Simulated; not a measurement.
## Two inputs for WSBr₄

Cell: a structure deposited in the COD, taken as it stands.

```cif
data_WSBr4
_symmetry_space_group_name_H-M 'P2_1/c'
_symmetry_Int_Tables_number 14
_cell_length_a 9.6420
_cell_length_b 6.0240
_cell_length_c 12.7760
_cell_angle_alpha 90.000
_cell_angle_beta 109.170
_cell_angle_gamma 90.000
loop_
_atom_site_label
_atom_site_type_symbol
_atom_site_symmetry_multiplicity
_atom_site_Wyckoff_symbol
_atom_site_fract_x
_atom_site_fract_y
_atom_site_fract_z
W W 4 e 0.7654 0.0504 0.9540
S S 4 e 0.6099 0.2603 0.9817
Br9 Br 4 e 0.6077 0.7835 0.8285
Br13 Br 4 e 0.9959 0.2410 0.0786
Br17 Br 4 e 0.8057 0.2349 0.7959
Br21 Br 4 e 0.7927 0.7887 0.1068
```

One atom of each set is listed.

Reference run. Method: Kohn–Sham DFT, PBE, plane waves and PAW, scalar-relativistic, 420 eV cutoff, Γ-centred 3×5×3 k-points, Fermi–Dirac smearing 0.02 eV.

Q: The input is changed as follows: `kpoints.mp_grid.shift`: not typed → [0.5, 0.5, 0.5]; `total_charge`: not typed → 1. What happens to V_zz (10²¹ V/m²) and η?

A: 

```json
{"site": "W", "V_zz reference": "-6.16", "η reference": "0.80", "V_zz changed": "-5.52", "η changed": "0.88"}
{"site": "S", "V_zz reference": "-8.01", "η reference": "0.33", "V_zz changed": "-8.80", "η changed": "0.09"}
{"site": "Br9", "V_zz reference": "28.1", "η reference": "0.20", "V_zz changed": "25.9", "η changed": "0.37"}
{"site": "Br13", "V_zz reference": "26.5", "η reference": "0.65", "V_zz changed": "23.7", "η changed": "0.40"}
{"site": "Br17", "V_zz reference": "26.3", "η reference": "0.39", "V_zz changed": "23.2", "η changed": "0.33"}
{"site": "Br21", "V_zz reference": "27.4", "η reference": "0.36", "V_zz changed": "24.1", "η changed": "0.38"}
```

The largest change of V_zz is on Br21, from 27.4 to 24.1. In per cent, |V_zz| changes by -10 on W, +10 on S, -12 to -8 on Br (all sites that start above 2). Where |V_zz| stays above 0.1, η moves most on Br13, from 0.65 to 0.40. The changed cell holds a charge of +1 on a uniform background, so it isn't the neutral crystal. It has an odd number of electrons and no spin polarisation, so the extra carrier is shared by both spins and spread out, where a real one carries spin and can localise. The gap no longer holds the Fermi energy in the changed run, so its gradients also hang on the k-mesh and the smearing. SCF iterations: 8 and 11.

On the reference run: The largest force is 0.9 eV/Å, so the atoms aren't at the calculated equilibrium and relaxing them would move these values. Without spin–orbit coupling the gradients at and beside W can be off by some per cent, at some sites by more.

Time and hardware: of two timed runs behind this (inputs of 24 atoms), the shorter took 64 s of wall time and the longer 79 s, on one thread of Intel Xeon 6975P-C (Granite Rapids). Launch command: `dft run input.yaml --threads 1 --pin off --max-ram 3072MiB --backend cpu --events-out ev --progress --plain --runs-dir out`. The hosts were shared, so the times are rough. The program was a development build.
